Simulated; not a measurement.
BiPd: strain energy, fitted

BiPd, P6_3/mmc, a = 4.255 Å, c = 5.643 Å. The structure is a COD entry; whether it is the stable form wasn't checked. The program: PBEsol, PAW, 420 eV, Γ-centred 12×12×10 mesh on 4 atoms, Gaussian smearing 0.10 eV; no spin polarisation. Series: uniaxial strain along c, with a, b and atoms relaxed; x is the strain in per cent. y is the free energy over the unstrained cell, V0 = 22.113 Å³/atom.

| x (%) | y (meV/atom) |
| --- | --- |
| -4.5 | 11.82 |
| -3.0 | 4.86 |
| -1.5 | 1.18 |
| 0.0 | 0.00 |
| 1.5 | ? |
| 3.0 | 4.01 |
| 4.5 | 9.14 |

**Question.** Fit y = c2 x² + c3 x³ to the other rows, turn c2 into a modulus, and predict the missing energy.

**Answer.** Least squares on the rows shown. y = 0.5134 x² − 0.01478 x³. In eV per unit strain² c2 is 5.134; this is Young's modulus along the axis (E = ½ Y V0 ε²): 2 × 5.134 × 160.2 / (22.113) = 74 GPa. With a term in x⁴ added, the coefficient of x² becomes 0.4751, 7 % less, which shows how far this figure hangs on the form. At x = 1.5 the fit asked for gives 1.11 meV/atom. The run gave 0.96 meV/atom, so the fit is 0.15 meV/atom too high, within twice the rms miss on the fitted rows (0.13 meV/atom).

Spin–orbit coupling is left out, which can shift energies with elements as heavy as these.

Wall time of the runs with 4 atoms in the input, where recorded: PBEsol single point, 20 s on one thread of Arm Neoverse V1; PBEsol cell relaxation (6 runs), 2.5 to 3.3 min each on one thread of Intel Xeon Platinum 8259CL (Skylake/Cascade Lake). Each time covers all that its run computed. The hosts were shared with other jobs. The program was a development build.
